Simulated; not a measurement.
## Which of these structures of YAu lies lowest?

Level of theory: DFT, r2SCAN, all-electron LAPW, scalar-relativistic.

Each cell is taken as listed (from a database or a relaxation; residual pressures are under 0.6 GPa and forces under 0.08 eV/Å), on meshes of about 0.2 Å⁻¹ spacing; energies are extrapolated to zero smearing, with no zero-point or thermal terms. Other structures, the observed one among them, may be missing from this set and lie lower. No run is spin-polarised.

No spin–orbit coupling, which matters for the heavy atoms here.

Question: Order the structures by energy per atom, lowest first, and give the differences.
A.
```cif
data_structure
_symmetry_space_group_name_H-M 'Pm-3m'
_symmetry_Int_Tables_number 221
_cell_length_a 3.5866
_cell_length_b 3.5866
_cell_length_c 3.5866
_cell_angle_alpha 90.000
_cell_angle_beta 90.000
_cell_angle_gamma 90.000
_cell_volume 46.14
loop_
_atom_site_label
_atom_site_type_symbol
_atom_site_symmetry_multiplicity
_atom_site_Wyckoff_symbol
_atom_site_fract_x
_atom_site_fract_y
_atom_site_fract_z
_atom_site_occupancy
Y1 Y 1 b 0.50000 0.50000 0.50000 1
Au1 Au 1 a 0.00000 0.00000 0.00000 1
```
(MP-relaxed cell mp-11261; 10×10×10 mesh on the primitive cell, smearing 0.03 eV, P = 0.1 GPa)
B.
```
Y Au
1.0
     1.87299   -5.47202    0.00000
     1.87299    5.47202    0.00000
     0.00000    0.00000    4.64123
Y Au
2 2
Direct
  0.86155 0.13845 0.75000
  0.13845 0.86155 0.25000
  0.58712 0.41288 0.75000
  0.41288 0.58712 0.25000
```
(MP-relaxed cell mp-1066254; 9×9×7 mesh on the primitive cell, smearing 0.05 eV, P = 0.0 GPa)

Answer: B (0 meV/atom), A (43 meV/atom).

Of two timed runs behind this (inputs of 2 to 4 atoms), the shorter took 36 s of wall time and the longer 6.2 min, on one thread (processor not recorded). Launch command of the longer: `dft run input.yaml --threads 1 --pin off --max-ram 4096MiB --backend cpu --events-out ev --progress --plain --runs-dir out`. The program was a development build.
